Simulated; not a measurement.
The geometry is COD entry 1517938, unchecked; take it as a test cell. The listed cell was then made from it by scaling, straining or moving an atom.

RbAu: DFT, r2SCAN, PAW with the program's default frozen-core files, scalar-relativistic.

The relaxation starts from this cell:

```
CELL_PARAMETERS angstrom
4.15193 0.00000 0.00000
0.00000 4.15193 0.00000
0.00000 0.00000 4.15193
ATOMIC_POSITIONS crystal
Rb 0.50000 0.50000 0.50000
Au 0.00000 0.00000 0.00000
```

Output:

```
Rb, Au: output.efg is read without spin–orbit coupling, which moves field gradients at and beside such atoms by some per cent and up to a factor of two; PAW files take it under magnetization.noncollinear and magnetization.spin_orbit
Engine: dft
Pseudopotentials: kind: paw
Pseudopotential: Rb, paw, valence charge 9, recommended cutoff 500 eV (meta_gga)
Pseudopotential: Au, paw, valence charge 19, recommended cutoff 500 eV (meta_gga)
Functional definition: r2SCAN
  parameter k0 = 0.174
  parameter k1 = 0.065
  parameter a1 = 4.9479
  exchange = r2scan_x(k0 = k0, k1 = k1, a1 = a1)
  correlation = r2scan_c
Crystal: 2 atoms, lattice volume = 71.573 Å³
Basis set: ecut = 500 eV, 1839 PW (Γ), exchange–correlation on 128×128×128 points (64 copies of the dense FFT grid, shifted against one another)
Bands: 18, of which v1, the nominal top of the filled ones, is band 14 counted from 1 (13 counted from 0)
Symmetry: 48 space group operations
Space group: Pm-3m (ITA 221), of the structure as read, at distance tolerance 4.2e-5 Å
k-points: 35 of 512
Non-local potential: Rb, projectors of the file, l = 0: 3, l = 1: 2, l = 2: 2
Non-local potential: Au, projectors of the file, l = 0: 3, l = 1: 2, l = 2: 2, l = 3: 1
PAW form: soft (Blöchl's): semilocal exchange-correlation on the pseudo side does not see the compensation charge
PAW frozen core: Rb, regenerated for the run's functional (the file was generated under x = pbe(κ = 0.804, μ = 0.2195149727645171), c = pbe(β = 0.06672455060314922))
PAW frozen core: Au, regenerated for the run's functional (the file was generated under x = pbe(κ = 0.804, μ = 0.2195149727645171), c = pbe(β = 0.06672455060314922))
PAW one-centre angular grid: Rb, 302 points (default); XC on 160 Gauss nodes
PAW one-centre angular grid: Au, 590 points (default); XC on 160 Gauss nodes
Initial density: superposition of atomic densities (neutral atoms: chi_scale 0, normalization atom), corrected by the library's trained network
Initial wavefunctions: pseudopotential atomic-orbital guess
Functional: x = r2scan, c = r2scan; τ floored in thin density (d = 2e-4 eV/Å³)
SCF iter   1: F=—  HF=-16442.100220 eV  |F-HF|=—  |Δ(HF+E_count)|=         —  Δρ=7.98e-3  dr2=6.69e-2  dr2_τ=2.31e-2  ethr=1.77e-3  ⟨swp⟩=6.0  Hψ=3344  notcnv=0
preconditioner: auto → Resta (q_TF=auto, 2.333 Å⁻¹)  ε∞=4.4  [insulator: Δε(μ)=0.704 eV  Ē_g=10.088 eV  σ=0.050 eV  W_gap=1.00  n_scr=18 (ndim 8)  ℏωp=18.6 eV  f_vac=0.024  D(μ)=0.00/eV (n_scr^D=0)  ε∞_Penn≈4.4]
SCF iter   2: F=—  HF=-16442.103256 eV  |F-HF|=—  |Δ(HF+E_count)|=   3.04e-3  Δρ=2.58e-3  dr2=4.15e-3  dr2_τ=2.14e-3  ethr=2.39e-4  ⟨swp⟩=2.1  Hψ=1236  notcnv=0
SCF iter   3: F=—  HF=-16442.103344 eV  |F-HF|=—  |Δ(HF+E_count)|=   8.72e-5  Δρ=1.24e-3  dr2=8.89e-4  dr2_τ=8.51e-5  ethr=1.48e-5  ⟨swp⟩=2.4  Hψ=865  notcnv=0
SCF iter   4: F=—  HF=-16442.103371 eV  |F-HF|=—  |Δ(HF+E_count)|=   2.78e-5  Δρ=2.05e-4  dr2=3.38e-5  dr2_τ=1.82e-6  ethr=3.17e-6  ⟨swp⟩=2.0  Hψ=1116  notcnv=0
SCF iter   5: F=—  HF=-16442.103379 eV  |F-HF|=—  |Δ(HF+E_count)|=   7.22e-6  Δρ=4.74e-5  dr2=1.64e-6  dr2_τ=1.52e-7  ethr=1.21e-7  ⟨swp⟩=3.0  Hψ=1145  notcnv=0
SCF iter   6: F=-16442.103379 eV  HF=-16442.103379 eV  |F-HF|=1.80e-8  |Δ(HF+E_count)|=   5.80e-7  Δρ=9.21e-6  dr2=8.10e-8  dr2_τ=1.01e-8  ethr=3.57e-10  ⟨swp⟩=7.9  Hψ=4607  notcnv=0
SCF 1 converged in 6 iterations: F = -16442.103379 eV  dr2 = 8.10e-8
  greatest PAW one-centre occupation: 1.002 electrons in one spin orbital (limit 2), on the Au atom at site 1 (counted from 0), in its partial waves of l = 0
relax step   1: F+E_penalty+E_count = -16442.10337919 eV  Δ(F+E_penalty+E_count) = +0.000e0 eV  max|allowed force component| = 2.367e-30 eV/Å  Δτ_max = 0.0000 Å  P = -0.573 GPa  Ω = 71.573 Å³  (6 SCF iters, dr2 threshold 1.00e-7 eV, accepted)
Crystal: 2 atoms, lattice volume = 70.524 Å³
Basis set: ecut = 500 eV, 1791 PW (Γ), exchange–correlation on 128×128×128 points (64 copies of the dense FFT grid, shifted against one another)
Initial density: handed on by an earlier stage of this run
Initial wavefunctions: those handed on with the density
iter 1 solved again at ethr=3.44e-6 eV; its pass at ethr=3.10e-3 eV (dr2=9.63e-4 eV) is discarded
SCF iter   1: F=—  HF=-16442.096836 eV  |F-HF|=—  |Δ(HF+E_count)|=         —  Δρ=9.53e-4  dr2=1.06e-3  dr2_τ=6.47e-3  ethr=3.44e-6  ⟨swp⟩=1.8  Hψ=3967  notcnv=0
preconditioner: auto → Resta (q_TF=auto, 2.339 Å⁻¹)  ε∞=4.5  [insulator: Δε(μ)=0.619 eV  Ē_g=10.007 eV  σ=0.050 eV  W_gap=1.00  n_scr=18 (ndim 8)  ℏωp=18.8 eV  f_vac=0.024  D(μ)=0.00/eV (n_scr^D=0)  ε∞_Penn≈4.5]
SCF iter   2: F=—  HF=-16442.106733 eV  |F-HF|=—  |Δ(HF+E_count)|=   9.90e-3  Δρ=4.17e-4  dr2=1.55e-4  dr2_τ=2.65e-5  ethr=3.44e-6  ⟨swp⟩=2.0  Hψ=1226  notcnv=0
SCF iter   3: F=—  HF=-16442.106691 eV  |F-HF|=—  |Δ(HF+E_count)|=   4.13e-5  Δρ=2.03e-4  dr2=5.06e-5  dr2_τ=2.20e-6  ethr=5.53e-7  ⟨swp⟩=1.0  Hψ=630  notcnv=0
SCF iter   4: F=—  HF=-16442.106673 eV  |F-HF|=—  |Δ(HF+E_count)|=   1.86e-5  Δρ=5.78e-5  dr2=2.50e-6  dr2_τ=2.32e-7  ethr=1.81e-7  ⟨swp⟩=2.7  Hψ=1067  notcnv=0
SCF iter   5: F=—  HF=-16442.106673 eV  |F-HF|=—  |Δ(HF+E_count)|=   6.48e-7  Δρ=1.13e-5  dr2=2.46e-7  dr2_τ=1.88e-8  ethr=8.92e-9  ⟨swp⟩=2.2  Hψ=893  notcnv=0
SCF iter   6: F=-16442.106673 eV  HF=-16442.106673 eV  |F-HF|=1.37e-8  |Δ(HF+E_count)|=   1.36e-8  Δρ=3.84e-6  dr2=2.50e-8  dr2_τ=1.52e-9  ethr=7.14e-10  ⟨swp⟩=8.9  Hψ=3991  notcnv=0
SCF 2 converged in 6 iterations: F = -16442.106673 eV  dr2 = 2.50e-8
relax step   2: F+E_penalty+E_count = -16442.10667340 eV  Δ(F+E_penalty+E_count) = -3.294e-3 eV  max|allowed force component| = 3.410e-31 eV/Å  Δτ_max = 0.0000 Å  P = -0.371 GPa  Ω = 70.524 Å³  energy of the carried Pulay correction = +1.930e-4 eV  (6 SCF iters, dr2 threshold 2.00e-7 eV, accepted)
Crystal: 2 atoms, lattice volume = 68.681 Å³
Basis set: ecut = 500 eV, 1743 PW (Γ), exchange–correlation on 128×128×128 points (64 copies of the dense FFT grid, shifted against one another)
iter 1 solved again at ethr=1.13e-5 eV; its pass at ethr=3.10e-3 eV (dr2=3.16e-3 eV) is discarded
SCF iter   1: F=—  HF=-16442.078813 eV  |F-HF|=—  |Δ(HF+E_count)|=         —  Δρ=1.69e-3  dr2=3.26e-3  dr2_τ=2.08e-2  ethr=1.13e-5  ⟨swp⟩=1.3  Hψ=3955  notcnv=0
preconditioner: auto → Resta (q_TF=auto, 2.349 Å⁻¹)  ε∞=4.6  [insulator: Δε(μ)=0.566 eV  Ē_g=10.070 eV  σ=0.050 eV  W_gap=0.99  n_scr=18 (ndim 8)  ℏωp=19.0 eV  f_vac=0.018  D(μ)=0.00/eV (n_scr^D=0)  ε∞_Penn≈4.6]
SCF iter   2: F=—  HF=-16442.109247 eV  |F-HF|=—  |Δ(HF+E_count)|=   3.04e-2  Δρ=7.32e-4  dr2=4.82e-4  dr2_τ=7.75e-5  ethr=1.13e-5  ⟨swp⟩=2.5  Hψ=1239  notcnv=0
SCF iter   3: F=—  HF=-16442.109114 eV  |F-HF|=—  |Δ(HF+E_count)|=   1.33e-4  Δρ=3.48e-4  dr2=1.44e-4  dr2_τ=6.61e-6  ethr=1.72e-6  ⟨swp⟩=1.0  Hψ=631  notcnv=0
SCF iter   4: F=—  HF=-16442.109030 eV  |F-HF|=—  |Δ(HF+E_count)|=   8.42e-5  Δρ=1.05e-4  dr2=7.99e-6  dr2_τ=7.06e-7  ethr=5.13e-7  ⟨swp⟩=2.7  Hψ=1059  notcnv=0
SCF iter   5: F=—  HF=-16442.109031 eV  |F-HF|=—  |Δ(HF+E_count)|=   1.52e-6  Δρ=1.91e-5  dr2=7.96e-7  dr2_τ=8.32e-8  ethr=2.85e-8  ⟨swp⟩=2.1  Hψ=863  notcnv=0
SCF iter   6: F=-16442.109031 eV  HF=-16442.109031 eV  |F-HF|=5.85e-8  |Δ(HF+E_count)|=   4.66e-8  Δρ=7.83e-6  dr2=8.81e-8  dr2_τ=4.79e-9  ethr=7.14e-10  ⟨swp⟩=9.2  Hψ=4193  notcnv=0
SCF 3 converged in 6 iterations: F = -16442.109031 eV  dr2 = 8.81e-8
relax step   3: F+E_penalty+E_count = -16442.10903110 eV  Δ(F+E_penalty+E_count) = -2.358e-3 eV  max|allowed force component| = 1.315e-31 eV/Å  Δτ_max = 0.0000 Å  P = +0.032 GPa  Ω = 68.681 Å³  energy of the carried Pulay correction = +5.392e-4 eV  (6 SCF iters, dr2 threshold 2.00e-7 eV, accepted)
Basis set: ecut = 500 eV, 1743 PW (Γ), exchange–correlation on 120×120×120 points (64 copies of the dense FFT grid, shifted against one another)
Initial wavefunctions: pseudopotential atomic-orbital guess (no wavefunctions were taken with the density)
iter 1 solved again at ethr=2.71e-7 eV; its pass at ethr=3.10e-3 eV (dr2=7.59e-5 eV) is discarded
SCF iter   1: F=—  HF=-16442.108522 eV  |F-HF|=—  |Δ(HF+E_count)|=         —  Δρ=6.48e-5  dr2=3.85e-7  dr2_τ=2.73e-6  ethr=2.71e-7  ⟨swp⟩=4.3  Hψ=5327  notcnv=0
preconditioner: auto → Resta (q_TF=auto, 2.349 Å⁻¹)  ε∞=4.6  [insulator: Δε(μ)=0.528 eV  Ē_g=10.064 eV  σ=0.050 eV  W_gap=0.99  n_scr=18 (ndim 8)  ℏωp=19.0 eV  f_vac=0.023  D(μ)=0.00/eV (n_scr^D=0)  ε∞_Penn≈4.6]
SCF iter   2: F=—  HF=-16442.108537 eV  |F-HF|=—  |Δ(HF+E_count)|=   1.50e-5  Δρ=3.38e-5  dr2=9.63e-8  dr2_τ=1.60e-7  ethr=1.38e-9  ⟨swp⟩=2.2  Hψ=1127  notcnv=0
SCF iter   3: F=—  HF=-16442.108537 eV  |F-HF|=—  |Δ(HF+E_count)|=   3.40e-7  Δρ=3.08e-6  dr2=3.79e-9  dr2_τ=1.18e-9  ethr=3.44e-10  ⟨swp⟩=2.0  Hψ=980  notcnv=0
SCF iter   4: F=—  HF=-16442.108537 eV  |F-HF|=—  |Δ(HF+E_count)|=   3.54e-9  Δρ=1.07e-6  dr2=8.22e-10  dr2_τ=9.91e-11  ethr=1.35e-11  ⟨swp⟩=3.0  Hψ=1120  notcnv=0
SCF iter   5: F=—  HF=-16442.108537 eV  |F-HF|=—  |Δ(HF+E_count)|=  4.11e-10  Δρ=2.69e-7  dr2=5.58e-11  dr2_τ=5.65e-12  ethr=2.93e-12  ⟨swp⟩=2.9  Hψ=997  notcnv=0
SCF iter   6: F=-16442.108537 eV  HF=-16442.108537 eV  |F-HF|=1.09e-11  |Δ(HF+E_count)|=  4.00e-11  Δρ=6.41e-8  dr2=3.97e-12  dr2_τ=2.40e-13  ethr=1.00e-12  ⟨swp⟩=6.5  Hψ=3005  notcnv=0
SCF 4 converged in 6 iterations: F = -16442.108537 eV  dr2 = 3.97e-12
relax step   4: F+E_penalty+E_count = -16442.10853732 eV  Δ(F+E_penalty+E_count) = +4.938e-4 eV  max|allowed force component| = 5.506e-31 eV/Å  Δτ_max = 0.0000 Å  P = +0.027 GPa  Ω = 68.681 Å³  stress off target by 2.70e-2 GPa  SCF on the basis re-selected at this cell (its energy is not comparable with the rows above)  (6 SCF iters)
basis re-selected at this cell: Δ(F+E_penalty+E_count) = +4.938e-4 eV, ΔP = -0.005 GPa vs the last step (what re-selecting the basis moved, of the pressure what is left beyond the Pulay correction that the steps carried, after the strain that the cell walked since its last selection, with what the two solves' SCF thresholds leave and, on support functions, any second-order correction that the steps lacked; it is no measure of the basis error at this ecutwfc). The dense FFT grid was sized anew with the basis: this SCF ran on 30×30×30 points, the steps before it on 32×32×32, so part of this shift can come from that change (see relax.cell in the input reference). This SCF's stress stands 2.70e-2 GPa from its target on what of the cell is left free (relax.cell.stress_tol is 5.00e-2 GPa) and its largest allowed force component is 5.51e-31 eV/Å (relax.f_tol is 5.00e-3 eV/Å): within both
SCF converged after 6 iterations
Free energy (F): -16442.108537 eV
Harris-Foulkes:  -16442.108537 eV  (|F-HF|=1.09e-11)
Internal energy: -16442.108515 eV  (E = F + TS)
E sigma→0 (E₀):  -16442.108526 eV
Entropy (-TS):   -0.000022 eV (-0.011 meV/atom)
Fermi energy:    7.371130 eV
--- Per-component energies (eV) ---
  E_band       = -512.355675
  E_kinetic    = 802.521586
  E_local      = -3470.992663  (includes V_loc(G=0)·N_el)
  E_nonlocal   = 246.531064
  E_hartree    = 1376.989913
  E_xc         = -343.234844
  E_vxc        = -459.725061  (∫ρ·V_xc dr)
  E_paw        = -12366.611929  (= ΣΔE_a)
  E_vpaw       = -415.045996  (= ΣTr[D̂ρ^β])
  E_aug_tail   = 0.000727  (compensation charges beyond the density's cutoff)
  E_vtau       = 30.374825  (kinetic-family band-sum trace: ∫τ·v_τ [+ j·A + Jᵃ·Aᵃ] dr)
  E_ewald      = -2686.989119
  E_core_change = -0.323251  (= ΣΔE_core)
  E_smearing   = -0.000022  (= −TS)
  E_closure    = -0.000000  (closes the sum)
  Σ components = -16442.108537   (vs F -16442.108537, Δ=0.00e0)
--- Forces (eV/Å), atoms counted from 1 ---
  atom   1  Rb    -0.00000000     0.00000000     0.00000000
  atom   2  Au    -0.00000000     0.00000000     0.00000000
  max |Σ_I F_I| component: 2.05e-30 eV/Å
--- Stress (GPa, compression-positive) ---
        0.026993       0.000000      -0.000000
        0.000000       0.026993      -0.000000
       -0.000000      -0.000000       0.026993
  P = ⅓ Tr σ = 0.0270 GPa (0.270 kbar)
--- PAW observables at the nuclei: V_zz in 10²¹ V/m², potentials from the cell's mean, atoms counted from 1 ---
  atom   1  Rb V_zz =    -0.000000   η = 0.0000   by run symmetry: forbidden
            electrostatic potential = -5306.691995 V   contact ρ = 361689.673348 e/Å³
  atom   2  Au V_zz =    -0.000000   η = 0.0000   by run symmetry: forbidden
            electrostatic potential = -16448.960545 V   contact ρ = 13073370.606105 e/Å³
--- Band table (eV; the first three rows and the last of 35) ---
  k-point 0: bands = ["-98.9675", "-49.8371", "-49.8371", "-49.8371", "-20.9467", "-4.3643", "-4.3643", "-4.3643", "3.1971", "3.9644", "3.9644", "4.4684", "4.4684", "4.4684", "12.1789", "12.1789", "13.8517", "13.8517"]
  k-point 1: bands = ["-98.9675", "-49.8372", "-49.8371", "-49.8371", "-20.9434", "-4.4309", "-4.3605", "-4.3605", "3.3878", "3.9785", "4.0305", "4.4583", "4.4583", "4.4735", "11.6012", "12.1728", "13.5570", "13.5570"]
  k-point 2: bands = ["-98.9675", "-49.8376", "-49.8370", "-49.8370", "-20.9354", "-4.5854", "-4.3513", "-4.3513", "3.8463", "4.0128", "4.2731", "4.4345", "4.4345", "4.4858", "10.0674", "12.1573", "13.0062", "13.0062"]
  k-point 34: bands = ["-98.9674", "-49.8379", "-49.8379", "-49.8379", "-20.8833", "-4.6451", "-4.6451", "-4.6451", "4.2947", "4.2947", "4.2947", "4.7369", "4.7369", "7.1353", "9.0442", "9.0442", "9.0442", "15.8804"]
--- Relaxed structure (3 steps of the walk, 3 accepted, 1 SCFs on fresh bases) ---
  F+E_penalty+E_count = -16442.10853732 eV   max|allowed force component| = 5.506e-31 eV/Å   (the final SCF, on the basis selected at the relaxed cell)
  cell:  # Å, volume = 68.6806 Å³
    - [4.095227493637296, 1.4444474582904269e-33, 6.419766481290786e-35]
    - [1.3160521286646111e-33, 4.095227493637296, 0.0]
    - [0.0, 0.0, 4.095227493637296]
  atoms:
    - { symbol: Rb, position: [0.5, 0.5, 0.5] }
    - { symbol: Au, position: [-1.3529369255804115e-34, -1.1596602219276743e-35, 3.5156827589979943e-48] }
```

Timing: the run behind this (2 atoms in its input) took 25 s of wall time on one thread of Intel Xeon Platinum 8488C (Sapphire Rapids). Command: `dft run input.yaml --threads 1 --pin off --max-ram 2048MiB --backend cpu --events-out ev --progress --plain --runs-dir out`. The host was shared with other jobs. The program was a development build.
